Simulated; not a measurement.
Crystal: YbS.

```xyz
2
Lattice="0.0000 2.8385 2.8385 2.8385 0.0000 2.8385 2.8385 2.8385 0.0000" Properties=species:S:1:pos:R:3 pbc="T T T"
Yb    2.8385    2.8385    2.8385
S     0.0000    0.0000    0.0000
```

- Program: an electronic-structure code
- Task: relaxation of cell and atoms
- Functional: PBE
- Dispersion: D4
- Potentials or basis: built-in PAW
- Cutoff: 420 eV (not typed: the program's choice for these potentials)
- k mesh: 8 × 8 × 8
- Occupations: fermi-dirac, width 0.05 eV
- Spin: collinear spin, ferromagnetic start
- Starting moments: [1.0, 0.0] μB

At the start: volume 22.87 Å³/atom.

Q: How do energy, volume and symmetry change on relaxing?

A: It ends after 7 steps and the volume is 20.84 Å³/atom (-8.9 %); space group Fm-3m (No. 225, to 0.05 Å); moment 0.00 μB per cell.

Step by step:
```csv
step,energy change (eV),largest force (eV/Å),volume (Å³)
1,0.0000,0.0000,45.74
2,-0.0531,0.0000,39.86
3,-0.0707,0.0000,42.00
4,-0.0712,0.0000,41.72
5,-0.0705,0.0000,41.72
6,-0.0705,0.0000,41.69
7,-0.0705,0.0000,41.69
```

Final structure:
```
Yb S
1.0
     0.00000    2.75201    2.75201
     2.75201    0.00000    2.75201
     2.75201    2.75201    0.00000
Yb S
1 1
Direct
  0.50000 0.50000 0.50000
  0.00000 0.00000 0.00000
```

Caveat: the plane-wave basis is chosen anew once the cell has moved, so the energies of steps on either side of that aren't comparable; without U or exact exchange the f levels are misplaced, which can shift volumes; the starting moments weren't kept.

Cost: the PBE+D4 cell relaxation behind this (2 atoms in its input) took 14 s of wall time on 2 threads of Arm Neoverse V1, with a peak memory of 0.35 GiB. The command was `dft run input.yaml --threads 2 --pin off --max-ram 5632MiB --backend cpu --events-out ev --progress --plain --runs-dir out`. The host was shared with other jobs. The program was a development build.
